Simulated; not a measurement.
The system is NiBi.

```
Bi Ni
1.0
     4.11794    0.00000    0.00000
    -2.05897    3.56624    0.00000
     0.00000    0.00000    5.24381
Bi Ni
2 2
Direct
  0.66667 0.33333 0.75000
  0.33333 0.66667 0.25000
  0.00000 0.00000 0.00000
  0.00000 0.00000 0.50000
```

The cell comes from a database or a generator and needn't be the stable form of this composition.

- Program: an electronic-structure code
- Task: relaxation of cell and atoms
- Functional: RPBE
- Potentials or basis: built-in PAW
- Cutoff: 420 eV (not typed: the program's choice for these potentials)
- k mesh: 8 × 8 × 5
- Occupations: fermi-dirac, width 0.05 eV
- Spin: collinear spin, ferromagnetic start
- Starting moments: [0.0, 0.0, 1.0, 1.0] μB

At the start: volume 19.25 Å³/atom.

Problem. Where does the relaxation end?

Solution. It ends after 5 steps and the volume is 20.50 Å³/atom (+6.5 %); space group P6_3/mmc (No. 194, to 0.05 Å); moment 0.00 μB per cell.

The path:
| step | energy change (eV) | largest force (eV/Å) | volume (Å³) |
| --- | --- | --- | --- |
| 1 | 0.0000 | 0.0000 | 77.01 |
| 2 | -0.0678 | 0.0000 | 84.40 |
| 3 | -0.0852 | 0.0000 | 82.26 |
| 4 | -0.0856 | 0.0000 | 82.00 |
| 5 | -0.0871 | 0.0000 | 82.00 |

Final structure:
```
Bi Ni
1.0
     4.22585    0.00000    0.00000
    -2.11292    3.65969    0.00000
     0.00000    0.00000    5.30226
Bi Ni
2 2
Direct
  0.66667 0.33333 0.75000
  0.33333 0.66667 0.25000
  0.00000 0.00000 0.00000
  0.00000 0.00000 0.50000
```

Caveat: the plane-wave basis is chosen anew once the cell has moved, so the energies of steps on either side of that aren't comparable; the PAW data sets come from PBE, with cores solved anew for the run's functional, which leaves a small shift of forces and pressure; the starting moments weren't kept.

Timing: the RPBE cell relaxation behind this (4 atoms in its input) needed 46 s of wall time on 2 threads of Arm Neoverse V1, with a peak memory of 0.48 GiB. Command: `dft run input.yaml --threads 2 --pin off --max-ram 5632MiB --backend cpu --events-out ev --progress --plain --runs-dir out`. The host was shared, so the time is rough. The program was a development build.
